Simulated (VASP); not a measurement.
Input of a VASP 6.6.1 run:

Contents of INCAR:

```
SYSTEM = LiAg
PREC = Accurate
ENCUT = 520
EDIFF = 1E-7
ISMEAR = 0
SIGMA = 0.1
LREAL = .False.
LASPH = .True.
NELM = 100
ALGO = Fast
ISIF = 2
LWAVE = .False.
LCHARG = .False.
GGA = CA
NBANDS = 14
```

File KPOINTS:

```
Automatic mesh
0
Gamma
  14 14 14
  0 0 0
```

POSCAR

```
LiAg
1.0
    3.0468841362      0.0000000000      0.0000000000
    0.0000000000      3.0468841362      0.0000000000
    0.0000000000      0.0000000000      3.0468841362
Li Ag
1 1
Direct
    0.0000000000      0.0000000000      0.0000000000
    0.5000000000      0.5000000000      0.5000000000
```

Potentials or basis: VASP PAW LDA potentials, release 64 (Li_sv, Ag).

The run is started by

```console
$ cat potpaw_LDA.64/Li_sv/POTCAR potpaw_LDA.64/Ag/POTCAR > POTCAR
$ mpirun -np 1 vasp_std > vasp.out
```

(1) Estimate the band gap on the k mesh.

## Answers

(1) none (metal or under the smearing width).

The LDA single point behind this (2 atoms in its input) needed 32 s of wall time on one MPI rank of Intel Xeon Platinum 8488C (Sapphire Rapids). The host was shared with other jobs.
